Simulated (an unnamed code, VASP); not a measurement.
**Cross-check of Mg5Zn3O8 (Zn0.4Mg0.6O, cubic rock salt) between VASP and the unnamed code**

One calculation is typed for both programs; each brings its own data sets. How far apart do they land? The cell is invented: As first built, before any earlier steps moved the atoms or strained the cell (in the runner's words): 1x1x2 conventional cells of the MgO type (16 atoms: 8 O, 5 Mg, 3 Zn); Mg/Zn share their sites, the best of 600 random draws by like-pair counts in two shells; start lattice by linear mixing of the end members' cells; atoms moved at random by 0.02 A. It may not be a known or stable phase. The cell is taken from a series of runs on this material, whose earlier steps may have relaxed, scaled, displaced or heated it; both programs get it as it stands.

Program: the unnamed code. Level of theory: plane waves, with VASP 6.6.1 beside it; PBE. Results are calculated unless marked as measured.

## Step 1: Set-up

The cell holds 16 atoms: 8 O, 5 Mg and 3 Zn. Cell: a = 4.285 Å, b = 4.285 Å, c = 8.569 Å, α = 90.0°, β = 90.0°, γ = 90.0°. It derives from MgO (MgO type, space group 225), repeated 1×1×2. As first built, before any earlier steps moved the atoms or strained the cell (in the runner's words): 1x1x2 conventional cells of the MgO type (16 atoms: 8 O, 5 Mg, 3 Zn); Mg/Zn share their sites, the best of 600 random draws by like-pair counts in two shells; start lattice by linear mixing of the end members' cells; atoms moved at random by 0.02 A.

## Step 2: unnamed code: relaxation of cell and atoms, PBE

The unnamed code runs on its default PAW (the set named soft_2) files.

The relaxed volume is the usual yardstick between codes: in a stiff, nearly cubic crystal its relative difference is about their pressure difference at one cell divided by the bulk modulus.

The input, input.yaml:

```yaml
crystal:
  lattice:
    - [4.28453, 0.0, 0.0]
    - [0.0, 4.28453, 0.0]
    - [0.0, 0.0, 8.56907]
  atoms:
    - { symbol: O, position: [0.50229, 0.99765, 0.00191] }
    - { symbol: O, position: [0.50384, 0.49799, 0.25147] }
    - { symbol: O, position: [0.00179, 0.00168, 0.2471] }
    - { symbol: O, position: [0.00596, 0.50304, 0.99995] }
    - { symbol: O, position: [0.50164, 0.00158, 0.4993] }
    - { symbol: O, position: [0.4973, 0.50047, 0.74862] }
    - { symbol: O, position: [0.99776, 0.99459, 0.74936] }
    - { symbol: O, position: [0.0047, 0.50101, 0.50012] }
    - { symbol: Mg, position: [0.49854, 0.49803, 0.99652] }
    - { symbol: Mg, position: [0.00772, 0.99662, 0.49651] }
    - { symbol: Mg, position: [0.00187, 0.50119, 0.74879] }
    - { symbol: Mg, position: [0.49313, 0.99357, 0.75366] }
    - { symbol: Mg, position: [0.49945, 0.49695, 0.50434] }
    - { symbol: Zn, position: [0.99746, 0.99569, 0.00127] }
    - { symbol: Zn, position: [0.00171, 0.50729, 0.24637] }
    - { symbol: Zn, position: [0.50134, 0.99209, 0.25107] }
kpoints:
  mp_grid: { grid: [6, 6, 3], shift: [0.5, 0.5, 0.0] }
hamiltonian:
  xc: pbe
scf:
  occupations: { method: fixed }
output:
  forces: true
  stress: true
relax:
  f_tol: 0.02
  max_steps: 45
  cell: { stress_tol: 0.1 }
```

On the command line:

```sh
> dft run input.yaml --threads 32 --pin off --max-ram 143360MiB --backend cuda --events-out ev --progress --plain --runs-dir out
```

Numbers of over 12 decimals in the logs are rounded to 6 here.

The log of the run:

```text
Engine: dft, aarch64-unknown-linux-gnu
Pseudopotentials: kind: paw
Pseudopotential: O, paw, valence charge 6, recommended cutoff 420 eV (normal), O.paw
Pseudopotential: Mg, paw, valence charge 10, recommended cutoff 420 eV (normal), Mg.paw
Pseudopotential: Zn, paw, valence charge 12, recommended cutoff 420 eV (normal), Zn.paw
device memory: the entry about to start is reckoned to put 7.3 GiB on a device that reports 182.5 GiB free
GPU FFT provider: cuFFT
GPU libraries: cuBLAS 13.8.1, cuFFT 12.4.0, cuSOLVER 12.3.2
GPU matrix products: emulated (plane waves: as basis.precision tells), large ones in fixed point in workspaces of 1.00 GiB
Crystal: 16 atoms, lattice volume = 157.304 Å³
Basis set: ecut = 420 eV, 3093 PW (Γ), exchange–correlation on 60×60×120 points (8 copies of the dense FFT grid, shifted against one another)
Bands: 83, of which v1, the nominal top of the filled ones, is band 67 counted from 1 (66 counted from 0)
k-points: 54 of 108 (time reversal used)
GPU buffer pool allocated for 54000 grid points (all kernels)
GPU transforms: local potential and band sums: pruned to the plane-wave sphere, on 30×30×60
automatic band count: iteration 3 solves 82 bands in place of 83: the levels show a gap, and the empty bands left out lie too high to hold charge; the band table lists the bands solved (type scf.n_extra_bands for more)
relax step   1: F+E_penalty+E_count = -24130.26268019 eV  Δ(F+E_penalty+E_count) = +0.000e0 eV  max|allowed force component| = 6.327e-1 eV/Å  Δτ_max = 0.0000 Å  P = +0.388 GPa  Ω = 157.304 Å³  (7 SCF iters, dr2 threshold 1.00e-7 eV, accepted)
[...]
relax step   2: F+E_penalty+E_count = -24130.33093527 eV  Δ(F+E_penalty+E_count) = -6.826e-2 eV  max|allowed force component| = 3.197e-1 eV/Å  Δτ_max = 0.0307 Å  P = +0.108 GPa  Ω = 157.408 Å³  energy of the carried Pulay correction = -4.504e-4 eV  (6 SCF iters, dr2 threshold 1.60e-6 eV, accepted)
[...]
relax step   3: F+E_penalty+E_count = -24130.36554125 eV  Δ(F+E_penalty+E_count) = -3.461e-2 eV  max|allowed force component| = 1.288e-1 eV/Å  Δτ_max = 0.0263 Å  P = +0.077 GPa  Ω = 157.282 Å³  energy of the carried Pulay correction = +9.654e-5 eV  (6 SCF iters, dr2 threshold 1.60e-6 eV, accepted)
[...]
relax step   4: F+E_penalty+E_count = -24130.36904720 eV  Δ(F+E_penalty+E_count) = -3.506e-3 eV  max|allowed force component| = 3.905e-2 eV/Å  Δτ_max = 0.0099 Å  P = -0.047 GPa  Ω = 157.382 Å³  energy of the carried Pulay correction = -3.413e-4 eV  (6 SCF iters, dr2 threshold 1.04e-6 eV, accepted)
[...]
relax step   5: F+E_penalty+E_count = -24130.37006198 eV  Δ(F+E_penalty+E_count) = -1.015e-3 eV  max|allowed force component| = 1.820e-2 eV/Å  Δτ_max = 0.0052 Å  P = +0.013 GPa  Ω = 157.320 Å³  energy of the carried Pulay correction = -6.942e-5 eV  (6 SCF iters, dr2 threshold 9.53e-8 eV, accepted)
[...]
relax step   6: F+E_penalty+E_count = -24130.37032535 eV  Δ(F+E_penalty+E_count) = -2.634e-4 eV  max|allowed force component| = 1.819e-2 eV/Å  Δτ_max = 0.0000 Å  P = +0.008 GPa  Ω = 157.320 Å³  stress off target by 6.88e-2 GPa  SCF on the basis re-selected at this cell (its energy is not comparable with the rows above)  (6 SCF iters)
basis re-selected at this cell: Δ(F+E_penalty+E_count) = -2.634e-4 eV, ΔP = -0.006 GPa vs the last step (what re-selecting the basis moved, of the pressure what is left beyond the Pulay correction that the steps carried, after the strain that the cell walked since its last selection, with what the two solves' SCF thresholds leave and, on support functions, any second-order correction that the steps lacked; it is no m [...]
SCF converged after 6 iterations
Free energy (F): -24130.370325 eV
Internal energy: -24130.370325 eV  (E = F + TS)
E sigma→0 (E₀):  -24130.370325 eV
Fermi energy:    8.841021 eV
--- Forces (eV/Å), atoms counted from 1 ---
  max |Σ_I F_I| component: 9.90e-5 eV/Å
--- Stress (GPa, compression-positive) ---
       -0.010100      -0.004413       0.040540
       -0.004413      -0.012969       0.015697
        0.040540       0.015697       0.045763
  P = ⅓ Tr σ = 0.0076 GPa (0.076 kbar)
--- Band table (eV; the first three rows and the last of 54) ---
--- Relaxed structure (5 steps of the walk, 5 accepted, 1 SCFs on fresh bases) ---
  F+E_penalty+E_count = -24130.37032535 eV   max|allowed force component| = 1.819e-2 eV/Å   (the final SCF, on the basis selected at the relaxed cell)
  cell:  # Å, volume = 157.3200 Å³
    - [4.285173, 7.761147113572729e-5, -0.000708134]
    - [7.761147113572729e-5, 4.285298, -0.000258548]
    - [-0.00141627, -0.000517096, 8.567117]
  atoms:
    [... one line an atom ...]
```

Wall time 5.1 s (1 × NVIDIA GB200 with 32 threads of Arm Neoverse V2, shared host); peak memory 1.1 GiB.

[end of part 1 of 2]

[Lines on the potential files, build, host, timing and source positions are cut from VASP's logs without a mark.]

[Logs are printed without paths, hosts, clocks, repeated set-up lines and the standing remarks that a program may print on its own settings, such as how far it seeks lower states.]

[Hosts, paths, dates, database ids (printed as entryN), source tags and the programs' standing remarks are cut or masked in the printed files.]

[VASP runs that did not converge can be left out without a line of their own.]
